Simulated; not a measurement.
**SrPd2: do energies and stresses tell the same story?**

Computed with DFT PBE, scalar-relativistic, plane waves, PAW.

Plane waves to 420 eV, a k mesh through Γ of 8×8×8 on the computed 6-atom cell and Gaussian smearing (0.10 eV); no spin polarisation.

Relaxed cell: Fd-3m, a = 7.931 Å, b = 7.931 Å, c = 7.931 Å, α = 90.00°, β = 90.00°, γ = 90.00°, 6 atoms in the primitive cell. Whether it is the stable form of this composition wasn't checked.

Energies at zero smearing and pressures from the stress tensor, at volumes with shape and atoms relaxed:
```
V (Å³/atom) E − E(first) (meV/atom) P (GPa)
     18.292                     0.00    14.12
     18.915                   -45.81     9.59
     19.539                   -75.45     5.80
     20.162                   -91.62     2.64
     20.786                   -96.55    -0.01
     21.410                   -92.06    -2.23
     22.033                   -79.69    -4.08
     22.865                   -53.09    -6.09
```

**Question.** Check P = −dE/dV between neighbouring volumes, and get the bulk modulus from the pressures alone.

**Answer.** With 1 eV/Å³ = 160.2 GPa:
```csv
middle V (Å³/atom),−ΔE/ΔV (GPa),mean P (GPa)
18.604,11.770,11.854
19.227,7.615,7.692
19.851,4.155,4.217
20.474,1.265,1.312
21.098,-1.152,-1.120
21.721,-3.179,-3.156
22.449,-5.125,-5.088
```

The two differ by 0.08 GPa at most. The mean of two end pressures misses the average over a step by about ΔV² P″/12, up to 0.07 GPa here; with that taken off 0.02 GPa remains. Around V = 20.786 Å³/atom, the two neighbours give B = −V ΔP/ΔV = 20.786 × 4.86 / 1.247 = 81.1 GPa, against B0 = 80.6 GPa from the Birch–Murnaghan fit of the energies.

Wall times with 6 atoms in the input, where recorded: PBE single point (8 runs), 9.7 to 79 s each; PBE cell relaxation, 66 s. They ran on one thread of Arm Neoverse V1. Launch command: `dft run input.yaml --threads 1 --pin off --max-ram 2560MiB --backend cpu --events-out ev --progress --plain --runs-dir out`. The times give a sense of scale, and aren't a controlled comparison. The hosts were shared with other jobs. The program was a development build.
